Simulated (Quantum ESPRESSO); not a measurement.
AlP:

```xyz
2
Lattice="0.0000 2.7255 2.7255 2.7255 0.0000 2.7255 2.7255 2.7255 0.0000" Properties=species:S:1:pos:R:3 pbc="T T T"
P     4.0882    4.0882    4.0882
Al    0.0000    0.0000    0.0000
```

```yaml
Program: Quantum ESPRESSO 7.5
Task: phonons
Functional: vdW-DF2
Potentials_or_basis: SPMS 1.0 PBE
Cutoff: 544 eV
Density_cutoff: 2177 eV
k_mesh: 4 × 4 × 4, shifted
Occupations: fermi-dirac, width 0.05 eV
Spin: no spin polarisation
Mixing_beta: 0.5
Most_SCF_iterations: 120
SCF_threshold: 4e-10 Ry
Diago_david_ndim: 3
Diagonalization: rmm-paro
```

The first run showed a gap, so the response started from a second, tighter run with fixed occupations.

At L the frequencies are 110 110 352 414 432 432 cm⁻¹, at a pressure of 6.2 GPa.

Task: How do the modes respond when the cell is scaled evenly, at fixed shape?

Result: The highest mode has a Grüneisen parameter of 1.41 and moves by +6.1 cm⁻¹ per GPa. 2 of the listed modes soften on compression, the most with -1.24. The pressures give a bulk modulus of about 99 GPa.

Frequencies at 99 % and 101 % of the volume (pressures 7.2 and 5.2 GPa), ions relaxed:
```
mode  99 % (cm⁻¹)  101 % (cm⁻¹)  Grüneisen parameter
   1        108.2         110.9                -1.24
   2        108.2         110.9                -1.24
   3        353.6         350.0                 0.51
   4        420.2         408.4                 1.42
   5        438.3         426.1                 1.41
   6        438.3         426.1                 1.41
```

Modes are matched by their order; those that don't vary smoothly over the three volumes are left out.

Caveat: the k mesh is coarse; the potentials were made for another functional, which shifts forces and pressure; the cell is more than 3 GPa from zero pressure, which shifts response properties.

Run time: the vdW-DF2 phonon run behind this took 8.5 min of wall time on one thread of Arm Neoverse V2. The host was shared, so the time is rough.
